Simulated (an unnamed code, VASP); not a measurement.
**CdO (Monteponite) in VASP and in the unnamed code**

```
Cd O
1.0
     0.00000    2.34950    2.34950
     2.34950    0.00000    2.34950
     2.34950    2.34950    0.00000
Cd O
1 1
Direct
  0.00000 0.00000 0.00000
  0.50000 0.50000 0.50000
```

Alike in both runs: task relaxation of cell and atoms; functional PBEsol0; k mesh 5 × 5 × 5; occupations fermi-dirac, width 0.05 eV; no spin polarisation.

|  | VASP | unnamed code |
| --- | --- | --- |
| version | VASP 6.6.1 | unnamed code |
| potentials or method | VASP PAW PBE potentials, release 64 (Cd, O) | unnamed-code PAW |
| plane-wave cutoff (eV) | 600 | 420 |
| valence electrons in the cell | 18 | 26 |

```tsv
	VASP	unnamed code	unnamed code less VASP
gap on the k mesh at the Fermi level, each at its own relaxed structure (eV)	1.71	1.73	+0.021
relaxed volume (Å³/atom)	12.71	12.59	-0.119
relaxed cell length with the largest relative difference (Å)	3.300	3.290	-0.0103
energy change over the relaxation (meV/atom)	-3	-5	-2.8
```

The two sets of potentials don't hold the same shells in valence.

Caveats: the k mesh is coarse (spacing up to 0.46 Å⁻¹), so the values aren't converged, least of all with exact exchange; the PAW data sets were made with another functional, which shifts forces and pressure a little (VASP); an odd mesh through Γ misses points on the zone boundary, where band edges often lie (VASP); odd divisions of the mesh miss points on the zone boundary, where band edges often lie, so the gap on the mesh can be too wide (unnamed code); the plane-wave basis is chosen anew once the cell has moved, so the energies of steps on either side of that aren't comparable (unnamed code); the pressure holds a Pulay correction of +0.5 GPa for the finite cutoff (unnamed code); the PAW data sets come from PBE, with cores solved anew for the run's functional, which leaves a small shift of forces and pressure (unnamed code).

Run times:

|  | VASP | unnamed code |
| --- | --- | --- |
| wall time | not given | 74 s |
| run on | 1 core | 2 threads |
| processor | AMD EPYC 9R45 (Zen 5) | Intel Xeon Platinum 8259CL (Skylake/Cascade Lake) |
| launch command | `mpirun -np 1 vasp_std > vasp.out` | `dft run input.yaml --threads 2 --pin off --max-ram 5632MiB --backend cpu --events-out ev --progress --plain --runs-dir out` |

Each run was timed once on a shared host, so it is rough. The unnamed code's time covers its whole relaxation, of 7 steps. The unnamed code was a development build.
